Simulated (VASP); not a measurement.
The system is BPO4.

```
P O B
1.0
    -2.16600    2.16600    3.32000
     2.16600   -2.16600    3.32000
     2.16600    2.16600   -3.32000
P O B
1 4 1
Direct
  0.00000 0.00000 0.00000
  0.00700 0.60900 0.87800
  0.87100 0.99300 0.60200
  0.73100 0.12900 0.12200
  0.39100 0.26900 0.39800
  0.75000 0.25000 0.50000
```

```yaml
Program: VASP 6.6.1
Task: relaxation of cell and atoms
Functional: vdW-DF2
Potentials_or_basis: VASP PAW PBE potentials, release 64 (P, O, B)
Cutoff: 600 eV
k_mesh: 9 × 9 × 9
Occupations: fermi-dirac, width 0.05 eV
Spin: no spin polarisation
```

At the start: pressure 9.9 GPa; volume 10.38 Å³/atom.

Problem. Where does the relaxation end?

Solution. Over 20 steps the energy falls by 27.3 meV/atom and the volume is 10.89 Å³/atom (+4.9 %); space group I-4 (No. 82, to 0.05 Å).

The path:
```tsv
step	energy change (eV)	largest force (eV/Å)	pressure (GPa)	volume (Å³)
1	0.0000	1.5355	9.90	62.30
2	0.1423	2.2023	-7.19	68.27
3	-0.1539	0.3860	1.64	64.62
4	-0.1540	0.3631	1.75	64.57
5	-0.1466	0.5389	-2.97	65.81
6	-0.1606	0.1319	-0.21	65.06
7	-0.1627	0.0755	-0.01	65.06
8	-0.1635	0.0430	0.21	65.05
9	-0.1635	0.0721	0.01	65.18
10	-0.1636	0.0220	0.12	65.12
11	-0.1637	0.0243	-0.08	65.22
12	-0.1637	0.0276	-0.14	65.25
13	-0.1637	0.0232	-0.13	65.27
14	-0.1638	0.0150	-0.09	65.34
15	-0.1638	0.0206	-0.02	65.49
16	-0.1638	0.0133	-0.08	65.39
17	-0.1639	0.0111	0.02	65.36
18	-0.1639	0.0102	0.03	65.37
19	-0.1639	0.0064	0.04	65.36
20	-0.1639	0.0038	0.06	65.35
```

Final structure:
```
CELL_PARAMETERS angstrom
-2.20134 2.20134 3.37129
2.20134 -2.20134 3.37129
2.20134 2.20134 -3.37129
ATOMIC_POSITIONS crystal
P 0.00000 0.00000 0.00000
O 0.01245 0.61467 0.88094
O 0.86849 0.98755 0.60222
O 0.73373 0.13151 0.11906
O 0.38533 0.26627 0.39778
B 0.75000 0.25000 0.50000
```

Caveat: the PAW data sets were made with another functional, which shifts forces and pressure a little.

Run time: the vdW-DF2 cell relaxation behind this (6 atoms in its input) took 45 min of wall time on one MPI rank of AMD EPYC 7R13 (Zen 3). Launch command: `mpirun -np 1 vasp_std > vasp.out`. The host was shared with other jobs.
